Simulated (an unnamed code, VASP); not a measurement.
## One calculation of NbC (Niobocarbide), two programs

```
Nb C
1.0
     0.00000    2.23455    2.23455
     2.23455    0.00000    2.23455
     2.23455    2.23455    0.00000
Nb C
1 1
Cartesian
  0.0000 0.0000 0.0000
  2.2346 2.2346 2.2346
```

Alike in both runs: task single point; functional PBE; k mesh 10 × 10 × 10; occupations gaussian, width 0.02 eV; no spin polarisation.

|  | VASP | unnamed code |
| --- | --- | --- |
| version | VASP 6.6.1 | unnamed code |
| potentials or method | VASP PAW PBE potentials, release 64 (Nb_sv, C) | unnamed-code PAW |
| plane-wave cutoff (eV) | 520 | 420 |
| valence electrons in the cell | 17 | 17 |

VASP gave:

```
gap on the k mesh at the Fermi level (eV) : none
pressure (GPa)                            : 2.6
```

**Question.** Which values does the unnamed code return?

**Answer.** gap on the k mesh at the Fermi level (eV): none; pressure (GPa): 3.2.

A gap of «none» marks a metal or a gap that the smearing closes.

How long it took:

|  | VASP | unnamed code |
| --- | --- | --- |
| wall time | not given | 0.27 s |
| run on | 1 core | 2 threads |
| processor | Intel Xeon Platinum 8259CL (Skylake/Cascade Lake) | AMD EPYC 9R45 (Zen 5) |
| launch command | `python run.py` | `dft run input.yaml --threads 2 --pin off --max-ram 5632MiB --backend cpu --events-out ev --progress --plain --runs-dir out` |

Each time is that of a single run on a shared host, so it is rough. A run may also have computed things that aren't shown. The unnamed code was a development build.
